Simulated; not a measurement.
HgTe, space group P3_121, densities of the highest filled and lowest empty bands

With the Python package of the program (0.2.0).

Notebook, run cell by cell (the value of a cell's last expression is shown):

In [1]:
```python
from collections import Counter
import itertools
import json

import dft as az
import numpy as np
```

In [2]:
```python
KMESH = (6, 6, 2)
SMEARING = "fixed"
```

In [3]:
```python
system = (
    az.Lattice.from_parameters(4.655438, 4.655438, 10.423189, alpha=90.0, beta=90.0, gamma=120.0)
    .atom("Hg", (0.31614, 0.31614, 0.0))
    .atom("Hg", (0.0, 0.68386, 2 / 3))
    .atom("Hg", (0.68386, 0.0, 1 / 3))
    .atom("Te", (0.48557, 0.48557, 0.5))
    .atom("Te", (0.0, 0.51443, 1 / 6))
    .atom("Te", (0.51443, 0.0, 5 / 6))
)
```

In [4]:
```python
len(system.resolved().sites)
```
Out [4]:
```text
6
```

In [5]:
```python
calc = (
    system.calculation()
    .functional(az.Functional.LDA)
    .kpoints(*KMESH)
    .occupations(SMEARING)
    .band_densities([("v2", "v1"), ("c1", "c2")])
)
result = calc.run(events_out="events.ndjson")
report = result.report
```
```text
DeckWarning: basis.ecutwfc = 420 eV, auto-derived from the records' recommended cutoffs: set by Hg (normal level)
```

In [6]:
```python
result.lattice.cell_ang
```
Out [6]:
```text
array([[ 4.65543800e+00,  0.00000000e+00,  0.00000000e+00],
       [-2.32771900e+00,  4.03172757e+00,  0.00000000e+00],
       [ 6.38236252e-16,  1.10545762e-15,  1.04231890e+01]])
```

In [7]:
```python
with open("events.ndjson") as stream:
    kinds = Counter(json.loads(line)["event"] for line in stream)
print("events:", {kind: kinds[kind] for kind in ("scf_iter", "scf_done", "notice", "finished")})
# share of each window within a sphere about each atom, summed on the grid
cell = np.asarray(result.lattice.cell_ang)
for names, window in zip([("v2", "v1"), ("c1", "c2")], result.band_densities().windows):
    density = window.outcome.density
    rho = density.channels[0].density_e_per_ang3
    axes = density.fft_grid_basis @ cell
    points = np.stack(np.meshgrid(*(np.arange(n) / n for n in rho.shape), indexing="ij"), axis=-1)
    print("bands", names, "electrons", np.round(window.outcome.n_electrons, 3), "peak", round(float(rho.max()), 3), "e/A^3")
    for index, site in enumerate(result.lattice.sites):
        offset = points - np.asarray(site.position_ang) @ np.linalg.inv(axes)
        offset -= np.round(offset)
        distance = np.min([np.linalg.norm((offset + image) @ axes, axis=-1) for image in itertools.product((-1, 0, 1), repeat=3)], axis=0)
        print(f"   {index} {site.symbol:2s} {100 * rho[distance < 0.8].sum() / rho.sum():5.1f} % within 0.8 A")
```
```text
events: {'scf_iter': 7, 'scf_done': 1, 'notice': 2, 'finished': 1}
bands ('v2', 'v1') electrons [4.] peak 0.162 e/A^3
   0 Hg   2.0 % within 0.8 A
   1 Hg   2.0 % within 0.8 A
   2 Hg   2.0 % within 0.8 A
   3 Te   2.9 % within 0.8 A
   4 Te   2.9 % within 0.8 A
   5 Te   2.9 % within 0.8 A
bands ('c1', 'c2') electrons [4.] peak 0.3 e/A^3
   0 Hg   2.4 % within 0.8 A
   1 Hg   2.4 % within 0.8 A
   2 Hg   2.4 % within 0.8 A
   3 Te   2.4 % within 0.8 A
   4 Te   2.4 % within 0.8 A
   5 Te   2.4 % within 0.8 A
```

Caveats:
- Spin-orbit coupling, which matters for elements this heavy, is left out.
- The structure comes from a database of computed cells and needn't be a stable or known phase.
- Warnings are shown shortened and without file and line.
- The windows are summed over all k-points with every state counted as full, the empty ones too; where a window cuts a degenerate level its bands share the weight. Values near the nuclei depend on the potentials. Spheres that overlap count density twice, so shares are no populations.
- The whole script took 17 s on 1 thread of Arm Neoverse V1 (shared host), peak memory 0.41 GiB.
